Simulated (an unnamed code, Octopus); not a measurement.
Given: the input of a run of Octopus 16.4 on CaHI. 

The input inp:

```
CalculationMode = gs
UnitsOutput = eV_Angstrom
PeriodicDimensions = 3
ExperimentalFeatures = yes
PseudopotentialSet = pseudodojo_pbesol
%LatticeParameters
 1*angstrom | 1*angstrom | 1*angstrom
%
%LatticeVectors
 4.071 | 0 | 0
 0 | 4.071 | 0
 0 | 0 | 8.941
%
%ReducedCoordinates
 "I" | 0.5 | 0 | 0.325
 "I" | 0 | 0.5 | 0.675
 "Ca" | 0.5 | 0 | 0.84
 "Ca" | 0 | 0.5 | 0.16
 "H" | 0.5 | 0.5 | 0
 "H" | 0 | 0 | 0
%
%Spacing
 0.12721875*angstrom | 0.12721875*angstrom | 0.12772857*angstrom
%
DerivativesOrder = 8
%KPointsGrid
 7 | 7 | 3
%
KPointsUseSymmetries = yes
XCFunctional = gga_x_pbe_sol + gga_c_pbe_sol
SmearingFunction = fermi_dirac
Smearing = 0.05*eV
ExtraStates = 10
Eigensolver = chebyshev_filter
ConvRelDens = 3e-7
MaximumIter = 120
Mixing = 0.2
%Output
 density | cube
 elf | cube
 potential | cube
%
```

Potentials or basis: pseudodojo_pbesol (PseudoDojo 0.4, PBEsol).

Run with:

```sh
$ OMP_NUM_THREADS=1 octopus > out.log
```

Task: What does the same run look like in the unnamed code? Potentials or basis there: all-electron LAPW, scalar-relativistic.

Result: As run (cutoffs and basis follow the program's own potentials, and thresholds, step limits or extra output files can differ):

The input input.yaml:

```yaml
crystal:
  lattice:
    - [4.071, 0.0, 0.0]
    - [0.0, 4.071, 0.0]
    - [0.0, 0.0, 8.941]
  atoms:
    - { symbol: I, position: [0.5, 0.0, 0.325] }
    - { symbol: I, position: [0.0, 0.5, 0.675] }
    - { symbol: Ca, position: [0.5, 0.0, 0.84] }
    - { symbol: Ca, position: [0.0, 0.5, 0.16] }
    - { symbol: H, position: [0.5, 0.5, 0.0] }
    - { symbol: H, position: [0.0, 0.0, 0.0] }
kpoints:
  mp_grid: { grid: [7, 7, 3] }
scf:
  occupations: { method: fermi_dirac, width: 0.05 }
hamiltonian:
  xc: pbesol
  pseudopotentials: { kind: all_electron, lapw: { basis_error: 0.001 } }
output:
  forces: true
  stress: true
  eigenvalues: true
  populations: true
```

Potentials or basis: all-electron LAPW, scalar-relativistic.

Launch:

```console
$ dft run input.yaml --threads 4 --pin off --max-ram 12288MiB --backend cpu --events-out ev --progress --plain --runs-dir out
```

Both were run:

|  | Octopus | unnamed code |
| --- | --- | --- |
| Largest force | 0.861 eV/Å | 0.855 eV/Å |

Where the unnamed code's input types no cutoff or centring, it takes its own default and a Γ-centred mesh.

Wall-clock times with 6 atoms in the input: PBEsol single point in the unnamed code, 3.1 s on 4 threads of Intel Xeon 6975P-C (Granite Rapids). Each time covers all that its run computed. The hosts were shared with other jobs. The unnamed code was a development build.
